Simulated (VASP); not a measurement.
BaO, 4 atoms in the cell. It takes space group P6_3/mmc (No. 194, hexagonal). Conventional cell: a = 3.819 Å, b = 3.819 Å, c = 6.654 Å, α = 90.00°, β = 90.00°, γ = 120.00°. Ba (site symmetry -6m2) has 6 O at 2.76 Å as nearest neighbours. O (site symmetry -3m) is surrounded by 6 Ba at 2.76 Å. The cell comes from a database or a generator and needn't be the stable form of this composition.

```yaml
Program: VASP 6.6.1
Task: single point
Functional: PBE
Potentials_or_basis: VASP PAW PBE potentials, release 64 (Ba_sv, O)
Cutoff: 520 eV
k_mesh: 8 × 8 × 4
Occupations: fermi-dirac, width 0.05 eV
Spin: no spin polarisation
Further_INCAR_settings: ALGO = Normal; EDIFF = 1e-07; NBANDS = 24
```

Potentials or basis: VASP PAW PBE potentials, release 64 (Ba_sv, O).

The run is started by

```sh
$ cat potpaw_PBE.64/Ba_sv/POTCAR potpaw_PBE.64/O/POTCAR > POTCAR
$ mpirun -np 1 vasp_std > vasp.out
```

Hardware: 1 thread of AMD EPYC 7R43 64-Core Processor (Zen 3) (shared host).

Task: How long does it take, and how much memory?

Result: Wall time 97 s on 1 thread of AMD EPYC 7R43 64-Core Processor (Zen 3) (shared host), peak memory 0.17 GiB. Counts: scf iterations 15, k points 30.
